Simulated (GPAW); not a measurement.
Crystal: Sn.

```xyz
2
Lattice="-2.9401 2.9401 1.5993 2.9401 -2.9401 1.5993 2.9401 2.9401 -1.5993" Properties=species:S:1:pos:R:3 pbc="T T T"
Sn    0.0000    0.0000    0.0000
Sn    0.0000    2.9401    0.7997
```

| Item | Value |
| --- | --- |
| Program | GPAW 26.7.0 |
| Task | relaxation of cell and atoms |
| Functional | PBEsol |
| Dispersion | D3 |
| Potentials or basis | PAW data sets generated in the run's folder for this functional |
| Cutoff | 600 eV |
| Basis | pw |
| k mesh | 7 × 7 × 7 |
| Occupations | fermi-dirac, width 0.05 eV |
| Spin | no spin polarisation |

At the start: pressure -2.6 GPa; volume 27.65 Å³/atom.

Problem. How do energy, volume and symmetry change on relaxing?

Solution. Over 6 steps the energy falls by 11.2 meV/atom and the volume is 26.33 Å³/atom (-4.8 %); space group I4_1/amd (No. 141, to 0.05 Å).

The path:
```
step  energy change (eV)  largest force (eV/Å)  pressure (GPa)  volume (Å³)
   1              0.0000                0.0000           -2.57        55.30
   2             -0.0076                0.0000           -2.12        54.78
   3             -0.0223                0.0000            0.16        52.50
   4             -0.0223                0.0000            0.00        52.65
   5             -0.0224                0.0000           -0.01        52.65
   6             -0.0224                0.0000            0.00        52.65
```

Final structure:
```
Sn
1.0
    -2.88588    2.88588    1.58059
     2.88588   -2.88588    1.58059
     2.88588    2.88588   -1.58059
Sn
2
Direct
  0.00000 0.00000 0.00000
  0.75000 0.25000 0.50000
```

Caveat: the real-space grid changes only in steps as the cell moves; pairwise dispersion overbinds metals, which lowers pressure and volume.

Timing: the PBEsol+D3 cell relaxation behind this (2 atoms in its input) took 2.6 min of wall time on one thread of Arm Neoverse V1. The host was shared, so the time is rough.
